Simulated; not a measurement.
**Al$_{2}$O$_{3}$: clamped-ion strain scan**

These are results of an electronic-structure code, DFT r2SCAN, scalar-relativistic, plane waves, PAW, not measurements. Cutoff 500 eV, Γ-centred 6×6×6 k-points, Gaussian smearing of 0.05 eV. No spin polarisation. Energies are free energies at this smearing, counted from the undisturbed cell; pressure is positive in compression.

Zero of the scan (relaxed at this level):

```
Al O
1.0
     2.37957    1.37385    4.33164
    -2.37957    1.37385    4.33164
     0.00000   -2.74769    4.33164
Al O
4 6
Direct
  0.85192 0.85192 0.85192
  0.64808 0.64808 0.64808
  0.14808 0.14808 0.14808
  0.35192 0.35192 0.35192
  0.05639 0.44361 0.75000
  0.75000 0.05639 0.44361
  0.44361 0.75000 0.05639
  0.94361 0.55639 0.25000
  0.25000 0.94361 0.55639
  0.55639 0.25000 0.94361
```

The cell is strained by ε times the Voigt pattern (0, 0, 0, 1, 0, 0) (xx, yy, zz, yz, xz, xy; engineering shear) with fractional coordinates fixed.

```
      ε  ΔE (meV/atom)
-0.1000           44.9
-0.0750           25.0
-0.0500           11.1
-0.0250            2.7
 0.0000            0.0
 0.0250            2.7
 0.0500           10.9
 0.0750           24.6
 0.0875           33.6
 0.1000           43.9
```

Predict the pressure (GPa) at each point.

```
      ε  pressure (GPa)
-0.1000             2.8
-0.0750             1.6
-0.0500             0.7
-0.0250             0.2
 0.0000             0.0
 0.0250             0.2
 0.0500             0.7
 0.0750             1.6
 0.0875             2.1
 0.1000             2.8
```

Timing: 10 of the runs behind this (r2SCAN single point; inputs of 10 atoms) took 3.2 to 5.3 s of wall time each (median 5 s), on 2 threads of AMD EPYC 9R45 (Zen 5). Launch command: `dft run input.yaml --threads 2 --pin off --max-ram 5120MiB --backend cpu --events-out ev --progress --plain --runs-dir out`. The hosts were shared, and the program was a development build.
